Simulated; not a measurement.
## Zr₂Ni: a fit and a missing row

Zr₂Ni, I4/mcm, a = 6.501 Å, c = 5.238 Å. The structure is a COD entry; whether it is the stable form wasn't checked. The program: PBE, PAW, 420 eV, Γ-centred 10×10×10 mesh on 6 atoms, Gaussian smearing 0.10 eV; no spin polarisation. Shape and atoms are relaxed at each volume; pressure is positive in compression.

| V (Å³/atom) | P (GPa) |
| --- | --- |
| 16.789 | 13.45 |
| 17.342 | 8.29 |
| 17.896 | 3.84 |
| 18.449 | 0.00 |
| 19.003 | -3.33 |
| 19.556 | -6.16 |
| 20.294 | ? |

Q: Take V0 = 18.449 Å³/atom, fit the third-order Birch–Murnaghan form to the other rows, and predict the missing pressure.

A: With the Eulerian strain f = ½[(V0/V)^(2/3) − 1] and y = P/[3f(1 + 2f)^(5/2)], the form is the line y = B0 + 1.5 B0 (B0′ − 4) f. Rows (f, y): 0.03244, 118.1; 0.02106, 118.4; 0.01025, 118.7; -0.00977, 119.4; -0.01905, 118.8. Means f = 0.006986, y = 118.68; Σ(Δf)² = 0.001815, ΣΔfΔy = -0.03383; the slope is their ratio. y = 118.8 − 18.63 f GPa, so B0 = 118.8 GPa and B0′ = 4 + 2 × (-18.63)/(3 × 118.8) = 3.90. At V = 20.294, f = -0.03078, y = 119.37 and P = -9.40 GPa. The run gave -9.35 GPa, so the fit is 0.05 GPa too low, a small miss on the scale of the series. The form still works here, 27 % of the fitted range beyond its end.

Cost: 7 runs of about 18 core-minutes in all, on Intel Xeon Platinum 8259CL (Skylake/Cascade Lake) (shared hosts).